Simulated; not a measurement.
## ZnS with Cd replacing Zn, one structure, two calculations

Cell: a supercell of ZnS (space group P6_3mc) built from a structure deposited in the COD, with the ions relaxed around the defect (PBE).

```cif
data_Zn11CdS12
_symmetry_space_group_name_H-M 'P31m'
_symmetry_Int_Tables_number 157
_cell_length_a 6.6211
_cell_length_b 6.6211
_cell_length_c 12.5200
_cell_angle_alpha 90.000
_cell_angle_beta 90.000
_cell_angle_gamma 120.000
loop_
_atom_site_label
_atom_site_type_symbol
_atom_site_symmetry_multiplicity
_atom_site_Wyckoff_symbol
_atom_site_fract_x
_atom_site_fract_y
_atom_site_fract_z
Cd Cd 1 a 0.0000 0.0000 0.9995
Zn2 Zn 2 b 0.3333 0.6667 0.0013
Zn4 Zn 1 a 0.0000 0.0000 0.5009
Zn5 Zn 2 b 0.3333 0.6667 0.4995
Zn7 Zn 3 c 0.3368 0.3368 0.2528
Zn10 Zn 3 c 0.3364 0.0000 0.7469
S13 S 1 a 0.0000 0.0000 0.1991
S14 S 2 b 0.3333 0.6667 0.1879
S16 S 1 a 0.0000 0.0000 0.6883
S17 S 2 b 0.3333 0.6667 0.6848
S19 S 3 c 0.3338 0.3338 0.4392
S22 S 3 c 0.3546 0.0000 0.9327
```

One atom of each set is listed.

First run. All values are calculated (DFT, PBE, plane waves and PAW, scalar-relativistic, 420 eV cutoff, Γ-centred 3×3×2 k-points, Fermi–Dirac smearing 0.01 eV), not measured.

```tsv
site	V_zz (10²¹ V/m²)	η
Cd	0.46	0.00
Zn2	0.36	0.00
Zn4	0.13	0.00
Zn5	-0.092	0.00
Zn7	-0.52	0.40
Zn10	0.36	0.15
S13	-0.95	0.00
S14	0.37	0.00
S16	-0.046	0.00
S17	-0.30	0.00
S19	-0.56	0.75
S22	1.41	0.30
```

Second run. The same atoms and settings, except that the functional is r2SCAN and the cutoff is 500 eV.

**Question.** Given the first result, estimate the second.

**Answer.** 

```csv
site,V_zz,η,change of V_zz
Cd,0.48,0.00,+0.02
Zn2,0.35,0.00,-0.01
Zn4,0.14,0.00,+0.01
Zn5,-0.10,0.00,-0.01
Zn7,-0.53,0.38,-0.01
Zn10,0.37,0.20,+0.01
S13,-1.01,0.00,-0.06
S14,0.33,0.00,-0.04
S16,-0.043,0.00,0.00
S17,-0.33,0.00,-0.03
S19,-0.56,0.77,0.00
S22,1.43,0.29,+0.02
```

The largest change of V_zz is on S13, from -0.95 to -1.01. In per cent, |V_zz| changes by +1 on Zn, 0 to +6 on S (all sites that start above 0.5).

The defect repeats with the cell of 24 atoms, so it feels its images: sites between two images don't show the values beside a lone defect, and zeros or small values of η there can come from the images' arrangement. S and Zn carry a gradient in the pure host already, so the values there aren't the defect's effect alone. The relaxation keeps the site symmetry 3m of the start, so the impurity can move only along its axis; a start off the site could end lower. Without spin–orbit coupling (the program notes it for Cd) the gradients can shift by some per cent, and by up to a factor of two, as the program warns.
For the second run: With these PAW files V_zz is typically within 2 to 3 % of all-electron values, but misses above 10 % occur on Zn.

Time and hardware: of two timed runs behind this (inputs of 24 atoms), the shorter needed 80 s of wall time and the longer 82 s, on one thread of Intel Xeon 6975P-C (Granite Rapids). Launch command: `dft run input.yaml --threads 1 --pin off --max-ram 3072MiB --backend cpu --events-out ev --progress --plain --runs-dir out`. The machines were shared with other jobs. The program was a development build.
